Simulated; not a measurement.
Computed with an electronic-structure code, not measured. Plane-wave DFT: an element X is put into a periodic supercell of the crystal below and the atoms relax. X is one of the candidates, and is told by the neutral defect's formation energy over the elements (uncorrected), its moments where the run had spin, and its relaxed neighbours, eight at most.

```
cell
1.0
     6.2271   -1.5416    0.0062
     6.2271    1.5416    0.0062
    -1.3980    0.0000    5.7089
Ga O
4 6
Direct
  0.3415 0.3415 0.6858
  0.6585 0.6585 0.3142
  0.9101 0.9101 0.2053
  0.0899 0.0899 0.7947
  0.5040 0.5040 0.7433
  0.4960 0.4960 0.2567
  0.8263 0.8263 0.4357
  0.1737 0.1737 0.5643
  0.1635 0.1635 0.1092
  0.8365 0.8365 0.8908
```

host atoms in supercell: 40
functional: PBE
wave cutoff: 420 eV
k mesh: 2, 2, 2
k shift: 0.5, 0.5, 0.5 mesh steps
gaussian smearing: 0.02 eV
start displacement: 0 angstrom
electrons started on: no chosen atoms
candidate elements: H, Mg, Al, Mn, Sr, Y
found formation energy: -3.583 eV
found largest move from host sites: 0.281 angstrom

| supercell vector | supercell times a (host cell vectors) | supercell times b (host cell vectors) | supercell times c (host cell vectors) |
| --- | --- | --- | --- |
| A | 0 | -1 | -1 |
| B | -2 | 1 | 0 |
| C | -2 | 2 | -1 |

```csv
change element,change kind,change place a (host cell vectors),change place b (host cell vectors),change place c (host cell vectors)
X,on Ga,-2.6585,1.3415,-1.3142
```

```json
{"found neighbour element": "O", "found neighbour distance (angstrom)": "2.152"}
{"found neighbour element": "O", "found neighbour distance (angstrom)": "2.165"}
{"found neighbour element": "O", "found neighbour distance (angstrom)": "2.169"}
{"found neighbour element": "O", "found neighbour distance (angstrom)": "2.279"}
{"found neighbour element": "O", "found neighbour distance (angstrom)": "2.306"}
{"found neighbour element": "O", "found neighbour distance (angstrom)": "2.309"}
```

Which element is X?

Y.

Caveats: the supercell is small.

Timing: 4 timed runs behind this (inputs of 10 to 40 atoms) took 9.2 to 79 s of wall time each, on 8 threads of Arm Neoverse V1. Among them: PBE single point (40 atoms), 9.2 s; PBE cell relaxation (10 atoms), 39 s; PBE relaxation (40 atoms), 79 s. Launch command: `dft run input.yaml --threads 8 --pin off --max-ram 16384MiB --backend cpu --events-out ev --progress --plain --runs-dir out`. The times give a sense of scale, and aren't a controlled comparison. The machines were shared, and the program was a development build.
